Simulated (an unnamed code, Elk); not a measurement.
## Core-level binding energy of Au in MgAu

```
CELL_PARAMETERS angstrom
0.00000 3.25900 3.25900
3.25900 0.00000 3.25900
3.25900 3.25900 0.00000
ATOMIC_POSITIONS crystal
Mg 0.25000 0.25000 0.25000
Mg 0.75000 0.75000 0.75000
Au 0.00000 0.00000 0.00000
Au 0.50000 0.50000 0.50000
```

The cell is entry 9008804 of the Crystallography Open Database, unrelaxed.

Level of theory: DFT with LDA, scalar-relativistic, in Elk 11.2.3 (with local patches); a Γ-centred 7×7×7 k mesh, Fermi–Dirac smearing of 0.082 eV, R·Kmax = 7, lmax = 8, sphere radii Mg 2.22, Au 2.83 bohr, no spin polarisation. all-electron APW+lo with Dirac cores.

Spin–orbit coupling is left out of the bands (the Dirac cores keep it), which matters for the heavy atoms. Elk's basis wasn't converged run by run.

Part or all of an electron is taken from a core state of atom 3 (Au) and put into the lowest empty bands, so the cell stays neutral. The hole repeats at 4.6 Å and is shared by both spins, which makes its energy higher than that of a spin-polarised hole, most of all for deep s shells.

```tsv
hole	ground-state level below the Fermi level (eV)	ΔE per electron (eV)	level below the new Fermi level (eV)	valence charge drawn into the sphere (e)
0.50 in 4f7/2	77.67	81.12	84.70	0.421
1.00 in 4f7/2	77.67	84.74	92.16	0.821
1.00 in 4f5/2	81.49	?	?	0.821
```

**Question.** What belongs in the row "1.00 in 4f5/2", column "ΔE per electron (eV)"?

**Answer.** 88.68.

**Question.** What belongs in the row "1.00 in 4f5/2", column "level below the new Fermi level (eV)"?

**Answer.** 96.23.

**Question.** Which two entries should agree by Slater's transition-state argument, and do they?

**Answer.** The level at half a hole and the energy of the whole hole: 84.70 against 84.74 eV, a difference of -0.03 eV. The whole hole costs 7.1 eV more than the depth of the ground-state level.

**Question.** What spin–orbit splitting do the two whole holes give?

**Answer.** 3.94 eV, against 3.82 eV between the ground-state levels.

**Question.** What does the unnamed code give on PAW files with a hole dataset, in the same cell and mesh (cutoff 420 eV, files made under PBE, valence with spin)?

**Answer.** 4d 330.17 eV, 3d 2227.75 eV, 2p 12521.03 eV, 4f 85.79 eV. For p, d and f shells these are weighted means of the spin–orbit lines, which lie above the line of higher j. The two programs treat the hole's spin and the core's relativity in different ways, so their absolute values needn't agree.

The d density of states in the atom's sphere (states/eV, from each run's Fermi level), which dipole absorption from the hole's shell reaches:

```json
{"E (eV)": "-1.0", "ground state": "0.133", "whole hole": "0.041"}
{"E (eV)": "-0.5", "ground state": "0.112", "whole hole": "0.043"}
{"E (eV)": "0.0", "ground state": "0.101", "whole hole": "0.042"}
{"E (eV)": "0.5", "ground state": "0.097", "whole hole": "0.042"}
{"E (eV)": "1.0", "ground state": "0.086", "whole hole": "0.051"}
{"E (eV)": "1.5", "ground state": "0.079", "whole hole": "0.076"}
{"E (eV)": "2.0", "ground state": "0.087", "whole hole": "0.050"}
{"E (eV)": "2.5", "ground state": "0.109", "whole hole": "0.011"}
{"E (eV)": "3.0", "ground state": "0.064", "whole hole": "0.024"}
{"E (eV)": "3.5", "ground state": "0.014", "whole hole": "0.127"}
{"E (eV)": "4.0", "ground state": "0.052", "whole hole": "0.116"}
{"E (eV)": "4.5", "ground state": "0.194", "whole hole": "0.065"}
{"E (eV)": "5.0", "ground state": "0.140", "whole hole": "0.090"}
{"E (eV)": "5.5", "ground state": "0.088", "whole hole": "0.098"}
{"E (eV)": "6.0", "ground state": "0.118", "whole hole": "0.103"}
{"E (eV)": "6.5", "ground state": "0.124", "whole hole": "0.091"}
{"E (eV)": "7.0", "ground state": "0.119", "whole hole": "0.087"}
{"E (eV)": "7.5", "ground state": "0.098", "whole hole": "0.090"}
{"E (eV)": "8.0", "ground state": "0.097", "whole hole": "0.085"}
{"E (eV)": "8.5", "ground state": "0.101", "whole hole": "0.085"}
{"E (eV)": "9.0", "ground state": "0.102", "whole hole": "0.071"}
{"E (eV)": "9.5", "ground state": "0.088", "whole hole": "0.069"}
```

Wall time of the runs with 4 atoms in the input: unnamed code (2 runs), 14 to 30 s each. They ran on one thread of AMD EPYC 7R43 (Zen 3). The times give a sense of scale. The hosts were shared with other jobs. The unnamed code was a development build.
